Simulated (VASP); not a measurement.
# BeTe: a run that fails (excitons by G0W0 and the Bethe-Salpeter equation)

BeTe, F-43m (no. 216), 2 atoms in the cell. PBE, G0W0 and BSE; PAW potentials Te_GW, Be_GW (PBE set).

INCAR.step1:
```
EDIFF = 1E-8 ; ENCUT = 250
ISMEAR = 0 ; KPAR = 4
LASPH = True ; LCHARG = False
LWAVE = True ; PREC = Accurate
SIGMA = 0.02
```

INCAR.step2, as INCAR.step1 but for:
```
- EDIFF = 1E-8
+ ALGO = Exact
+ EDIFF = 1E-7
+ ISTART = 1
+ LOPTICS = True
+ NBANDS = 64
+ NEDOS = 2000
+ NELM = 1
```

INCAR.step3:
```
ALGO = None ; ENCUT = 250
ENCUTGW = 120 ; ISMEAR = 0
ISTART = 1 ; KPAR = 4
LASPH = True ; LCHARG = False
LWAVE = True ; NBANDS = 64
NBANDSGW = 20 ; NOMEGA = 48
PREC = Accurate ; PRECFOCK = Fast
SIGMA = 0.02
```

INCAR.step4:
```
ALGO = BSE ; ANTIRES = 0
CSHIFT = 0.15 ; ENCUT = 250
ENCUTGW = 120 ; IBSE = 2
ISMEAR = 0 ; ISTART = 1
KPAR = 4 ; LASPH = True
LCHARG = False ; LWAVE = False
NBANDS = 64 ; NBANDSO = 3
NBANDSV = 4 ; NBSEEIG = 4
NOMEGA = 1000 ; OMEGAMAX = 25
PREC = Accurate ; PRECFOCK = Normal
SIGMA = 0.02
```

KPOINTS:
```
Automatic mesh
0
Gamma
  3 3 3
  0 0 0
```

POSCAR:
```
BeTe
1.0
    0.0000000000      2.7700000000      2.7700000000
    2.7700000000      0.0000000000      2.7700000000
    2.7700000000      2.7700000000      0.0000000000
Te Be
1 1
Direct
    0.7500000000      0.7500000000      0.7500000000
    0.0000000000      0.0000000000      0.0000000000
```

Commands (each step's output is kept before the next begins):
```
cat potpaw_PBE.64/Te_GW/POTCAR potpaw_PBE.64/Be_GW/POTCAR > POTCAR
cp INCAR.step1 INCAR
mpirun -np 4 vasp_std > vasp.out
cp INCAR.step2 INCAR
mpirun -np 4 vasp_std > vasp.out
cp INCAR.step3 INCAR
mpirun -np 4 vasp_std > vasp.out
cp INCAR.step4 INCAR
mpirun -np 4 vasp_std > vasp.out
```

VASP's last message:
```
Could not read all WFULLXXXX.tmp/WXXXX.tmp. Make sure that these files are present or rerun the GW calculation
```

## What went wrong?

Cause: no screened interaction on file.

Changes that mend it:
```
(step 3)
- ALGO = None
+ ALGO = EVGW0
+ NELMGW = 1
```
